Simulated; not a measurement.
Crystal: CsCaBr3.

```
Cs Br Ca
1.0
     5.70867    0.00000    0.00000
     0.00000    5.70867    0.00000
     0.00000    0.00000    5.70867
Cs Br Ca
1 3 1
Direct
  0.00000 0.00000 0.00000
  0.50000 0.50000 0.00000
  0.00000 0.50000 0.50000
  0.50000 0.00000 0.50000
  0.50000 0.50000 0.50000
```

The cell comes from a database or a generator and needn't be the stable form of this composition.

| Quantity | Value |
| --- | --- |
| Program | unnamed code |
| Task | single point |
| Functional | PBE |
| Potentials or basis | built-in PAW |
| Cutoff | 420 eV (not typed: the program's choice for these potentials) |
| k mesh | 5 × 5 × 5 |
| Occupations | fermi-dirac, width 0.05 eV |
| Spin | no spin polarisation |

On this cell: pressure 0.6 GPa; largest force zero by symmetry; band gap on the k mesh 4.54 eV, indirect (least direct gap 4.73 eV).

The same run follows on a disturbed copy (atoms moved at random, drawn with an rms of 0.05 Å):

```xyz
5
Lattice="5.7087 0.0000 0.0000 0.0000 5.7087 0.0000 0.0000 0.0000 5.7087" Properties=species:S:1:pos:R:3 pbc="T T T"
Cs    0.0513    0.0139    0.0103
Br    2.8631    2.7796    0.0284
Br    0.0196    2.8937    2.8636
Br    2.8580   -0.0225    2.8236
Ca    2.8647    2.8706    2.8566
```

**Question.** What does the disturbed cell give?

**Answer.** The energy moves by +1.5 meV/atom; pressure 0.7 GPa; largest force 0.171 eV/Å; band gap on the k mesh 4.54 eV, indirect (least direct gap 4.73 eV).

Forces on the atoms (eV/Å):
```
Cs  -0.015 -0.007 -0.002
Br   0.010  0.023 -0.147
Br  -0.047 -0.029  0.018
Br   0.012  0.150  0.035
Ca   0.040 -0.136  0.095
```

Caveats: odd divisions of the mesh miss points on the zone boundary, where band edges often lie, so the gap on the mesh can be too wide; spin-orbit coupling is left out, which moves the levels of the heavy elements.

A k mesh can miss the band edges.

Of two timed runs behind this (PBE single point; inputs of 5 atoms), the shorter needed 1.8 s of wall time and the longer 11 s, on 2 threads of AMD EPYC 7B13 (Zen 3). Launch command: `dft run input.yaml --threads 2 --pin off --max-ram 5120MiB --backend cpu --events-out ev --progress --plain --runs-dir out`. The hosts were shared, and the program was a development build.
